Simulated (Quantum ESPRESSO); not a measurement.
Input of a Quantum ESPRESSO 7.5 run:

Contents of pw.in:

```
&CONTROL
  calculation = 'scf'
  prefix = 'pwscf'
  outdir = './tmp'
  pseudo_dir = './pseudo'
  tprnfor = .true.
  tstress = .true.
  disk_io = 'nowf'
/
&SYSTEM
  ibrav = 0
  nat = 3
  ntyp = 2
  ecutwfc = 70
  nbnd = 39
  occupations = 'smearing'
  smearing = 'fd'
  degauss = 0.00367493
/
&ELECTRONS
  conv_thr = 6d-10
  electron_maxstep = 120
  mixing_beta = 0.5
/
ATOMIC_SPECIES
Hf   178.4900 Hf_ONCV_PBE-1.2.upf
Te   127.6000 Te_ONCV_PBE-1.2.upf
CELL_PARAMETERS angstrom
   3.9924001523    0.0000000000    0.0000000000
  -1.9962000762    3.4575199540    0.0000000000
   0.0000000000    0.0000000000    7.0323627100
ATOMIC_POSITIONS crystal
Hf     0.0000000000    0.0000000000    0.0000000000
Te     0.6666666667    0.3333333333    0.7526993500
Te     0.3333333333    0.6666666667    0.2473006500
K_POINTS automatic
3 3 2 0 0 0
```

Potentials or basis: SG15 PBE 1.2.

The run is started by

```sh
$ OMP_NUM_THREADS=1 mpirun -n 2 pw.x -in pw.in > pw.out
```

Problem. What does it give for the largest force?

Solution. 0.220 eV/Å.

Problem. Predict the pressure.

Solution. 1.1 GPa.

Problem. Predict the band gap on the k mesh.

Solution. None (metal or under the smearing width).

Stress tensor (GPa, compression positive):
```
0.78 0.00 0.00
0.00 0.78 0.00
0.00 0.00 1.65
```

Caveat: the k mesh is coarse (spacing up to 0.61 Å⁻¹), so the values aren't converged; this functional lacks dispersion, which binds the layers, so the pressure and a relaxed spacing across them are unreliable. Spin-orbit coupling is left out, which matters for the levels of Hf, Te.

Run time: the PBE single point behind this (3 atoms in its input) needed 23 s on 2 MPI ranks of Arm Neoverse V1. The host was shared with other jobs.
